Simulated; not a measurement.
# TiClO: convergence with smearing width

The system is TiClO.

```
CELL_PARAMETERS angstrom
3.38000 0.00000 0.00000
0.00000 3.79000 0.00000
0.00000 0.00000 8.03000
ATOMIC_POSITIONS crystal
Ti 0.50000 0.00000 0.87800
Ti 0.00000 0.50000 0.12200
Cl 0.00000 0.00000 0.68000
Cl 0.50000 0.50000 0.32000
O 0.00000 0.00000 0.06500
O 0.50000 0.50000 0.93500
```

```yaml
Program: an electronic-structure code
Task: convergence study
Functional: PBE
Potentials_or_basis: PseudoDojo stringent (PBE files)
Cutoff: 1252 eV
Density_cutoff: 5007 eV
k_mesh: 7 × 6 × 3
Occupations: gaussian, width 0.3 eV
Spin: no spin polarisation
```

These are the settings of the first run; the series varies smearing width, with any setting tied to it.

Hardware: 2 threads of AMD EPYC 9R45 96-Core Processor (Zen 5), with other jobs on the host.

Question: The values tried are 0.3 eV, 0.2 eV, 0.15 eV, 0.1 eV, 0.05 eV, 0.025 eV, 0.01 eV, 0.005 eV, loosest first. From which on does the pressure stay within 0.1 GPa of the tightest run that finished?

Answer: From 0.15 eV on.

```tsv
smearing width	energy less the tightest run, at zero smearing (meV/atom)	pressure (GPa)	largest force (eV/Å)	SCF cycles	CPU time (s)	peak memory (GiB)
0.3 eV	-0.69	2.35	1.660	10	12	0.77
0.2 eV	-0.14	2.18	1.677	10	12	0.8
0.15 eV	-0.08	2.12	1.666	10	11	0.79
0.1 eV	0.12	2.07	1.639	10	11	0.79
0.05 eV	0.08	2.05	1.605	11	11	0.8
0.025 eV	-0.02	2.04	1.599	11	13	0.79
0.01 eV	-0.01	2.04	1.601	11	13	0.79
0.005 eV	0.00	2.04	1.601	12	15	0.8
```

Against the tightest run, the energy stays within 1 meV/atom from 0.3 eV on; the largest force stays within 0.005 eV/Å from 0.05 eV on. Narrower smearing needs a denser k mesh, so at a fixed mesh the narrowest width isn't the most accurate. The tightest run that finished is the yardstick and may itself not be fully converged.

Caveat, for the tightest run too: the cell's inner coordinates are idealised or old, which leaves forces on the atoms; this functional lacks dispersion, which binds the layers, so the pressure and a relaxed spacing across them are unreliable.
